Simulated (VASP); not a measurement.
Set up this calculation in VASP 6.6.1, as the native input.

* Task: single point
* Functional: PBE
* Potentials or basis: VASP PAW PBE potentials, release 64 (Ta_pv, Ru_pv)
* Cutoff: 520 eV
* k mesh: 8 × 8 × 8
* Occupations: gaussian, width 0.02 eV
* Spin: no spin polarisation
* Further INCAR settings: ALGO = Normal; EDIFF = 1e-07; NBANDS = 20

The structure of TaRu lies in POSCAR:

```
TaRu
3.187
    1.000000000000      0.000000000000      0.000000000000
    0.000000000000      1.000000000000      0.000000000000
    0.000000000000      0.000000000000      1.000000000000
Ta Ru
1 1
Direct
    0.5000000000      0.5000000000      0.5000000000
    0.0000000000      0.0000000000      0.0000000000
```

One way to write it, as run:

INCAR

```
PREC = Accurate ; ENCUT = 520
EDIFF = 1E-7 ; ISMEAR = 0
SIGMA = 0.02 ; LREAL = False
LASPH = True ; NELM = 80
ALGO = Normal ; ISIF = 2
LWAVE = False ; LCHARG = False
GGA = PE ; NBANDS = 20
```

KPOINTS

```
regular mesh
0
Gamma
  8 8 8
```

Potentials or basis: VASP PAW PBE potentials, release 64 (Ta_pv, Ru_pv).

The run is started by

```bash
$ cat potpaw_PBE.64/Ta_pv/POTCAR potpaw_PBE.64/Ru_pv/POTCAR > POTCAR
$ mpirun -np 1 vasp_std > vasp.out
```

Results of the run:

```yaml
Pressure: -2.8 GPa
Band_gap_on_the_k_mesh: none (metal or under the smearing width)
```

Wall time 9.2 s on 1 thread of Intel(R) Xeon(R) Platinum 8488C (Sapphire Rapids), with other jobs on the host, peak memory 0.15 GiB.
